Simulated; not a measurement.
# TlPd3: distorted cells

Theory: DFT PBE, scalar-relativistic, plane waves, PAW.

Plane waves to 420 eV, a k mesh through Γ of 10×10×10 on the computed 4-atom cell and Gaussian smearing (0.10 eV); no spin polarisation.

Reference cell:

```yaml
crystal:
  lattice:
    - [4.04772, 0.00000, 0.00000]
    - [0.00000, 4.04772, 0.00000]
    - [0.00000, 0.00000, 4.06540]
  atoms:
    - { symbol: Tl, position: [0.00000, 0.00000, 0.00000] }
    - { symbol: Pd, position: [0.50000, 0.50000, 0.00000] }
    - { symbol: Pd, position: [0.50000, 0.00000, 0.50000] }
    - { symbol: Pd, position: [0.00000, 0.50000, 0.50000] }
```

Each variant moves atoms of this cell by the vectors given, if any (Å), and then applies a symmetric strain (tensor components, Cartesian axes). The reference cell isn't relaxed at this level. Energies are per atom at zero smearing, counted from the lowest variant. Pressure is positive in compression.

1. strain (xx yy zz yz xz xy, %) -2.45 -2.67 -2.55 1.09 -1.89 -2.00; moves: Tl1 (0.042, -0.124, -0.007); Pd2 (-0.107, 0.100, 0.086); Pd3 (0.131, 0.103, -0.075); Pd4 (-0.066, -0.079, -0.004)
2. no strain; moves: Pd2 (0.000, 0.090, 0.000)
3. strain (xx yy zz yz xz xy, %) -1.32 -1.32 1.68 0.00 0.00 0.00

| variant | ΔE (meV/atom) | P (GPa) | largest force (eV/Å) | gap on mesh (eV) | space group |
| --- | --- | --- | --- | --- | --- |
| 1 | 203.2 | 23.08 | 2.29 | 0 | P1 |
| 2 | ? | ? | ? | ? | ? |
| 3 | 0.0 | 4.90 | 0.00 | 0 | P4/mmm |

Q: Give the withheld rows.

A:
| variant | ΔE (meV/atom) | P (GPa) | largest force (eV/Å) | gap on mesh (eV) | space group |
| --- | --- | --- | --- | --- | --- |
| 2 | 1.9 | 3.65 | 0.61 | 0 | Pmm2 |

Spin-orbit coupling is left out, which matters for the bands of heavy elements.

Time and hardware: 3 timed runs behind this (PBE single point; inputs of 4 atoms) took 31 s to 2.6 min of wall time each, on one thread (processor not recorded). Launch command: `dft run input.yaml --threads 1 --pin off --max-ram 1331MiB --backend cpu --events-out ev --progress --plain --runs-dir out`. The program was a development build.
